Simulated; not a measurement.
MgSe:

```
CELL_PARAMETERS angstrom
0.00000 2.72550 2.72550
2.72550 0.00000 2.72550
2.72550 2.72550 0.00000
ATOMIC_POSITIONS crystal
Se 0.50000 0.50000 0.50000
Mg 0.00000 0.00000 0.00000
```

Base run:

- Program: an electronic-structure code
- Functional: PBE
- Potentials or basis: built-in PAW
- Cutoff: 420 eV (not typed: the program's choice for these potentials)
- k mesh: 8 × 8 × 8
- Occupations: fixed
- Spin: no spin polarisation

Its results: band gap on the k mesh 1.82 eV, indirect (least direct gap 2.61 eV); electronic dielectric tensor (diagonal) 6.58.

**Question.** The run is repeated on the same cell with these changes: functional from PBE to LDA. What comes out?

**Answer.** Band gap on the k mesh 1.66 eV, indirect (least direct gap 2.38 eV); electronic dielectric tensor (diagonal) 6.75.

A k mesh can miss the band edges.

Of two timed runs behind this (inputs of 2 atoms), the shorter took 22 s of wall time and the longer 24 s, on 2 threads of Arm Neoverse V1. The hosts were shared, and the program was a development build.
